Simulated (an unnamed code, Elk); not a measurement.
**Sn by two all-electron programs**

```
CELL_PARAMETERS angstrom
0.00000 3.24560 3.24560
3.24560 0.00000 3.24560
3.24560 3.24560 0.00000
ATOMIC_POSITIONS crystal
Sn 0.50000 0.50000 0.50000
Sn 0.75000 0.75000 0.75000
```

Atoms are numbered in the order listed.

The cell is COD entry 9008568, as deposited and not checked against the literature; nothing was relaxed.

No spin–orbit coupling, which matters for the heavy atoms here.

All numbers are computed: DFT, PBE, all-electron LAPW, scalar-relativistic (unnamed code); DFT, PBE, all-electron APW+lo, Dirac cores, scalar-relativistic bands (Elk 11.2.3 with local patches).

For LAPW: a Γ-centred 9×9×9 k mesh, Fermi–Dirac smearing of 0.03 eV, basis error target 0.25 meV/atom, no spin polarisation. Elk uses a Γ-centred 8×8×8 k mesh, Fermi–Dirac smearing of 0.0272 eV, R·Kmax = 8 on the mean sphere radius, lmax = 10.

Levels are in eV from the Fermi level of each run, named by the unnamed code's filling and matched by band index.

```tsv
quantity	unnamed code	Elk	difference
third level below zero at Γ (0.000, 0.000, 0.000)	-21.293	-21.284	+0.009
highest filled level at Γ (0.000, 0.000, 0.000)	-0.623	-0.634	-0.011
lowest empty level at Γ (0.000, 0.000, 0.000)	0.103	0.097	-0.006
third level below zero at K (0.375, 0.375, 0.750)	-7.005	-7.011	-0.006
highest filled level at K (0.375, 0.375, 0.750)	-2.083	-2.089	-0.006
lowest empty level at K (0.375, 0.375, 0.750)	1.122	1.123	+0.001
third empty level at K (0.375, 0.375, 0.750)	5.778	5.778	0.000
third level below zero at U (0.625, 0.250, 0.625)	-7.005	-7.011	-0.006
highest filled level at U (0.625, 0.250, 0.625)	-2.083	-2.089	-0.006
lowest empty level at U (0.625, 0.250, 0.625)	1.122	1.123	+0.001
third empty level at U (0.625, 0.250, 0.625)	5.778	5.778	0.000
```

Q: How closely do the listed levels (all under 8 eV) agree, and where least?

A: On average within 5 meV; the largest difference is 11 meV, for the highest filled level at Γ (0.000, 0.000, 0.000). Mesh, smearing or basis can differ between the runs, so the differences give a measure of numerical error and don't rank the programs.

Wall-clock times with 2 atoms in the input: unnamed code, 47 s on one thread (processor not recorded). The times give a sense of scale. Some hosts were shared, and the unnamed code was a development build.
